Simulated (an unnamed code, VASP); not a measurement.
# Cr in VASP and in the unnamed code

INCAR

```
PREC = Accurate ; ENCUT = 520
EDIFF = 1E-6 ; ISMEAR = 0
SIGMA = 0.15 ; LREAL = F
LASPH = T ; NELM = 80
ALGO = Fast ; ISIF = 2
LWAVE = F ; LCHARG = T
GGA = PS ; LELF = T
LVHAR = T ; NBANDS = 12
```

File KPOINTS:

```
regular mesh
0
Gamma
  24 24 24
```

POSCAR

```
Cr
1.0
   -1.5140475000      1.5140475000      1.3698525000
    1.5140475000     -1.5140475000      1.3698525000
    1.5140475000      1.5140475000     -1.3698525000
Cr
1
Direct
    0.0000000000      0.0000000000      0.0000000000
```

Input for the unnamed code:

```yaml
crystal:
  lattice:
    - [-1.5140475, 1.5140475, 1.3698525]
    - [1.5140475, -1.5140475, 1.3698525]
    - [1.5140475, 1.5140475, -1.3698525]
  atoms:
    - { symbol: Cr, position: [0.0, 0.0, 0.0] }
basis:
  ecutwfc: 420
kpoints:
  mp_grid: { grid: [24, 24, 24] }
hamiltonian:
  xc: pbesol
scf:
  occupations: { method: gaussian, width: 0.15 }
output:
  forces: true
  stress: true
  eigenvalues: true
```

Change from the starting cell: strain +0.050 along x and y, -0.050 along z, atoms carried along.

Alike in both runs: task single point; functional PBEsol; k mesh 24 × 24 × 24; occupations gaussian, width 0.15 eV; no spin polarisation.

|  | VASP | unnamed code |
| --- | --- | --- |
| version | VASP 6.6.1 | unnamed code |
| potentials or method | VASP PAW PBE potentials, release 64 (Cr_pv) | scalar-relativistic, plane waves, PAW |
| plane-wave cutoff (eV) | 520 | 420 |
| valence electrons in the cell | 12 | 14 |

```csv
,VASP,unnamed code,unnamed code less VASP
gap on the k mesh at the Fermi level (eV),none,none,-
pressure (GPa),-25.0,-24.6,+0.35
largest component of the traceless stress (GPa),18.14,18.34,+0.196
```

A gap of «none» marks a metal or a gap that the smearing closes. The two sets of potentials don't hold the same shells in valence.

Caveats: so large a pressure means that the cell lies far from this level's equilibrium, or that cutoff or potentials fall short (VASP); the potentials were made for another functional, which shifts forces and pressure (VASP); the run has no spin polarisation. Spin polarisation is off, so any magnetic state and its effect on volume and gap are missing.

Cost of the runs:

- unnamed code: 8.3 s of wall time on 1 thread of an Arm Neoverse V1, started by `dft run input.yaml --threads 1 --pin off --max-ram 2560MiB --backend cpu --events-out ev --progress --plain --runs-dir out`.

Each time is that of a single run on a host shared with other jobs, which can slow it. A time includes anything else that the run computed. The unnamed code was a development build. These times show the scale of the cost.
